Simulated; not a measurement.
# H interstitial in AlIn2N3

Method: DFT PBE, scalar-relativistic, plane waves, PAW. Settings: 420 eV cutoff, 2×2×2 k-mesh, shifted by half a step, Gaussian smearing of 0.01 eV, collinear spin in charge 0 alone.

Host crystal, relaxed:

```cif
data_structure
_symmetry_space_group_name_H-M 'P 1'
_symmetry_Int_Tables_number 1
_cell_length_a 5.9367
_cell_length_b 5.9367
_cell_length_c 5.5002
_cell_angle_alpha 90.000
_cell_angle_beta 90.000
_cell_angle_gamma 59.845
_cell_volume 167.62
loop_
_atom_site_label
_atom_site_type_symbol
_atom_site_fract_x
_atom_site_fract_y
_atom_site_fract_z
_atom_site_occupancy
Al1 Al 0.34114 0.65886 0.98922 1
Al2 Al 0.65886 0.34114 0.48922 1
In1 In 0.98838 0.33541 0.98725 1
In2 In 0.66459 0.01162 0.98725 1
In3 In 0.01162 0.66459 0.48725 1
In4 In 0.33541 0.98838 0.48725 1
N1 N 0.96921 0.33293 0.38539 1
N2 N 0.66707 0.03079 0.38539 1
N3 N 0.03079 0.66707 0.88539 1
N4 N 0.33293 0.96921 0.88539 1
N5 N 0.36829 0.63171 0.33750 1
N6 N 0.63171 0.36829 0.83750 1
```

Supercell of 48 atoms, rows in host cell vectors: -1 1 -1; 1 -1 -1; -1 -1 0. Atoms relax at the host's cell, keeping the symmetry that the supercell leaves at the site. The cell is small, so energies carry finite-size errors of tenths of an eV. The host's Kohn–Sham gap is 0.88 eV. Atoms are taken from and returned to the elements' standard states. Charged cells are corrected for image charges with the computed static dielectric tensor (mean 12.4) and aligned with the host's potential at far atoms (alignment terms reach 0.07 eV). No band-filling term is added, and the Fermi level counts from the host's valence band top.

Defect: H interstitial at (0.000, 0.000, 0.167) of the host cell.

Q: What is the formation energy of the neutral defect?

A: 2.46 eV.

Q: Does the neutral defect carry a moment, and how do its surroundings relax?

A: It changes the cell's moment by 1.00 μB. The nearest neighbours before are 2 In at 2.19 Å, 2 N at 2.24 Å, 1 Al at 2.24 Å, 1 N at 2.38 Å, 2 N at 2.44 Å; after relaxation the atoms near the site are 2 In at 2.14 Å, 1 Al at 2.22 Å, 2 N at 2.31 Å, 1 N at 2.44 Å, 2 N at 2.46 Å, 2 In at 2.70 Å; the largest move is 0.08 Å.

Q: Charges +1, 0, -1 were computed. Which is stable where in the gap?

A: Among the charges computed the stable one is +1 at the valence band top and stays so across the gap. In charge -1 the extra carrier would gain by moving to a band edge of the host, so it isn't bound in the gap. Other sites of the defect weren't tried. Levels between neighbouring charges: (+1/0) 2.26 eV, (0/-1) 1.16 eV.

Cost: 4 runs of about 16 core-minutes in all, on Intel Xeon Platinum 8488C (Sapphire Rapids) (shared hosts).